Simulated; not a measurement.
## MgSe: a vibration from a frozen displacement

Method: DFT PBE, scalar-relativistic, plane waves, PAW. Cutoff 420 eV, Γ-centred 8×8×8 k-points, Gaussian smearing of 0.05 eV. No spin polarisation. Energies are free energies at this smearing, counted from the undisturbed cell; pressure is positive in compression.

Zero of the scan (as given, not relaxed at this level; it stands at 2.0 GPa):

```
Mg Se
1.0
     0.00000    2.72550    2.72550
     2.72550    0.00000    2.72550
     2.72550    2.72550    0.00000
Mg Se
1 1
Direct
  0.00000 0.00000 0.00000
  0.50000 0.50000 0.50000
```

Every Mg atom is moved by x along the Cartesian unit vector (0.000, -0.707, -0.707); the cell and all other atoms stay fixed. The cell's volume is 40.49 Å³; the moved atoms weigh 24.305 u together and the others 78.971 u. Some rows repeat others by symmetry and weren't run.

```csv
x (Å),ΔE (meV/cell),total force on the moved atoms along the move (eV/Å),pressure (GPa)
-0.3000,118.79,0.8391,4.3696
-0.2625,89.67,0.7155,3.8234
-0.2250,65.04,0.5989,3.3490
-0.1875,44.67,0.4886,2.9468
-0.1500,28.33,0.3840,2.6173
-0.1125,15.82,0.2838,2.3607
-0.0750,6.99,0.1872,2.1772
-0.0375,1.74,0.0931,2.0671
0.0000,0.00,0.0000,2.0304
0.0375,1.74,-0.0931,2.0671
0.0750,6.99,-0.1872,2.1772
0.1125,15.82,-0.2838,2.3607
0.1500,28.33,-0.3840,2.6173
0.1875,44.67,-0.4886,2.9468
0.2250,65.04,-0.5989,3.3490
0.2625,89.67,-0.7155,3.8234
0.3000,118.79,-0.8391,4.3696
```

**Question.** What frequency belongs to this motion?

**Answer.** The force constant is k = −dF/dx = 2.481 eV/Å², from the parabola through x = -0.0375, 0 and 0.0375. In every cell the moved atoms swing against the rest, so the mass is μ = m₁m₂/(m₁ + m₂) = 18.585 u, and ν̃ = 521.5 cm⁻¹ × √(|k|/μ) = 191 cm⁻¹, at this cell's pressure of 2.0 GPa. To first order in x, and within 1 %, the force on every atom lies along the move and, within each of the two groups, in proportion to the atom's mass, so this is itself a mode at the zone centre of this cell, taken without macroscopic field (the transverse frequency in a polar insulator).

**Question.** How far does the harmonic law reach?

**Answer.** At x = -0.300 Å, kx²/2 = 111.67 meV against the computed 118.79 meV (+6.4 %): the well is still close to harmonic there.

**Question.** The pressure changes with x². What does that say about the frequency under compression?

**Answer.** With E = k(V)x²/2, k ∝ V^(−2γ) and x scaling with the cell as V^(1/3), P − P0 = −∂E/∂V = (2γ − 2/3) ΔE/V. At x = 0.0750 Å, V(P − P0) = 40.49 × 0.14684 / 160.2 eV = 37.11 meV and ΔE = 6.99 meV, so γ = 1/3 + V(P − P0)/(2ΔE) = 2.99. This is the Grüneisen parameter of the motion under uniform scaling of the cell: shrinking the cell evenly by 1 % in volume raises the frequency by about 2.99 %.

Time and hardware: 7 of the runs behind this (PBE single point; inputs of 2 atoms) took 1.3 to 7.8 s of wall time each (median 5.8 s), on one thread of Arm Neoverse V1. Launch command: `dft run input.yaml --threads 1 --pin off --max-ram 2560MiB --backend cpu --events-out ev --progress --plain --runs-dir out`. The hosts were shared, and the program was a development build.
